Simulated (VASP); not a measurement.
# Find the fault: CuAu, self-consistent run

CuAu, P4/mmm (no. 123), 2 atoms in the cell. PBE; PAW potentials Au, Cu (PBE set).

VASP stops with «ERROR: charge density could not be read from file CHGCAR for ICHARG>10».

The input:

INCAR:
```
SYSTEM = CuAu
GGA = PE
ISMEAR = 1
SIGMA = 0.1
LWAVE = .FALSE.
LCHARG = .FALSE.
ISIF = 2
PREC = Accurate
LASPH = .TRUE.
LREAL = .FALSE.
ALGO = Normal
EDIFF = 1E-6
NELM = 60
GGA_COMPAT = .FALSE.
ENCUT = 400
ICHARG = 11
```

KPOINTS:
```
k-points
0
Gamma
  12 12 9
```

POSCAR:
```
CuAu
1.0
    2.8107494552      0.0000000000      0.0000000000
    0.0000000000      2.8107494552      0.0000000000
    0.0000000000      0.0000000000      3.6850000000
Au Cu
1 1
Direct
    0.0000000000      0.0000000000      0.0000000000
    0.5000000000      0.5000000000      0.5000000000
```

Commands:
```
cat potpaw_PBE.64/Au/POTCAR potpaw_PBE.64/Cu/POTCAR > POTCAR
mpirun -np 1 vasp_std > vasp.out
```

## Answer

Cause: restart asked without its files. ICHARG = 11 keeps the density of an earlier run, so that run's CHGCAR must lie in the folder.

Changes that mend it:
```
- ICHARG = 11
```

The faulty run was also given a lower NELM, to keep it short.
